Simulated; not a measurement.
Calculated ⁸⁷Sr NMR of the central transition for Sr6YScB6O18

Cell: a COD entry, atoms as given.

```cif
data_Sr6YScB6O18
_symmetry_space_group_name_H-M 'R-3:H'
_symmetry_Int_Tables_number 148
_cell_length_a 12.2840
_cell_length_b 12.2840
_cell_length_c 9.2680
_cell_angle_alpha 90.000
_cell_angle_beta 90.000
_cell_angle_gamma 120.000
loop_
_atom_site_label
_atom_site_type_symbol
_atom_site_symmetry_multiplicity
_atom_site_Wyckoff_symbol
_atom_site_fract_x
_atom_site_fract_y
_atom_site_fract_z
Sr Sr 18 f 0.8013 0.7086 0.3576
Y Y 3 a 0.0000 0.0000 0.0000
Sc Sc 3 b 0.0000 0.0000 0.5000
B B 18 f 0.1958 0.0559 0.7609
O15 O 18 f 0.5943 0.6677 0.4762
O21 O 18 f 0.1639 0.0489 0.6162
O27 O 18 f 0.4977 0.7921 0.5190
```

One atom of each set is listed; the run and its k-mesh use a cell of 32 atoms with edges of 7.74, 7.74, 7.74 Å.

All values are calculated (DFT, PBE, plane waves and PAW, scalar-relativistic, 420 eV cutoff, Γ-centred 3×3×3 k-points, Fermi–Dirac smearing 0.02 eV), not measured.

⁸⁷Sr has I = 9/2 and Q = 305.0 mb (Pyykkö 2018); at 21.1 T its Larmor frequency is ν₀ = 39.1 MHz. Only the quadrupole interaction is simulated: positions count from each site's isotropic chemical shift, and shift anisotropy, dipolar and J coupling are left out.

Simulated pattern of one Sr site (static powder, Gaussian broadening 10 kHz):

(offset (kHz), height): (-251.0, 0), (-238.5, 2), (-226.0, 22), (-213.5, 30), (-201.0, 31), (-188.5, 32), (-176.0, 33), (-163.6, 35), (-151.1, 36), (-138.6, 38), (-126.1, 40), (-113.6, 42), (-101.1, 45), (-88.6, 48), (-76.1, 51), (-63.6, 56), (-51.1, 62), (-38.6, 72), (-26.1, 92), (-13.6, 96), (-1.1, 88), (11.4, 100), (23.9, 92), (36.4, 54), (48.9, 36), (61.4, 33), (73.9, 30), (86.4, 28), (98.9, 27), (111.4, 19), (123.9, 1), (136.4, 0)

(1) Which |C_Q| and η does the pattern imply?

Results:

(1) The pattern spans 345 kHz before broadening and its centre of gravity is at -46.3 kHz, which fixes P_Q; the places of the horns and steps fix η. That gives P_Q = 36.1 MHz, |C_Q| = 32.5 MHz and η = 0.84. The sign of C_Q can't be read from the pattern.

The largest force is 0.6 eV/Å, so the atoms aren't at the calculated equilibrium and relaxing them would move these values. Without spin–orbit coupling (the program notes it for Sr) the gradients can shift by some per cent, and by up to a factor of two, as the program warns.

Hardware: 1 thread of Arm Neoverse V2 (aarch64; 8 cores open to the job, memory cap 3.0 GiB, no GPU), a shared host with a load of 0.3 a core. Wall time 47 s, CPU time 47 s, peak memory 0.9 GiB.
